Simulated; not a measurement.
MgIn2O4: do the settings matter for the field gradients?

Cell: a computed structure from the Materials Project (it need not be an observed phase).

```cif
data_MgIn2O4
_symmetry_space_group_name_H-M 'Fd-3m:1'
_symmetry_Int_Tables_number 227
_cell_length_a 9.0597
_cell_length_b 9.0597
_cell_length_c 9.0597
_cell_angle_alpha 90.000
_cell_angle_beta 90.000
_cell_angle_gamma 90.000
loop_
_atom_site_label
_atom_site_type_symbol
_atom_site_symmetry_multiplicity
_atom_site_Wyckoff_symbol
_atom_site_fract_x
_atom_site_fract_y
_atom_site_fract_z
Mg Mg 8 b 0.2500 0.2500 0.7500
In In 16 c 0.6250 0.3750 0.8750
O O 32 e 0.8691 0.8691 0.3691
```

One atom of each set is listed; the run and its k-mesh use a cell of 14 atoms with edges of 6.41, 6.41, 6.41 Å.

Reference run. Level of theory: DFT, PBE, plane waves and PAW, scalar-relativistic, 420 eV cutoff, Γ-centred 4×4×4 k-points, Fermi–Dirac smearing 0.02 eV.

(1) The input is changed as follows: `accuracy`: not typed → medium. What happens to V_zz (10²¹ V/m²) and η?

Results:

(1) 

| site | V_zz reference | η reference | V_zz changed | η changed |
| --- | --- | --- | --- | --- |
| In | -1.54 | 0.00 | -1.54 | 0.00 |
| O | 0.70 | 0.00 | 0.70 | 0.00 |

All printed values agree. Sites without a gradient aren't listed. SCF iterations: 6 and 6.

On the reference run: Without spin–orbit coupling (the program notes it for In) the gradients can shift by some per cent, and by up to a factor of two, as the program warns.

Of two timed runs behind this (inputs of 14 atoms), the shorter took 18 s of wall time and the longer 20 s, on one thread of Arm Neoverse N1. Launch command: `dft run input.yaml --threads 1 --pin off --max-ram 2560MiB --backend cpu --events-out ev --progress --plain --runs-dir out`. The hosts were shared, so the times are rough. The program was a development build.
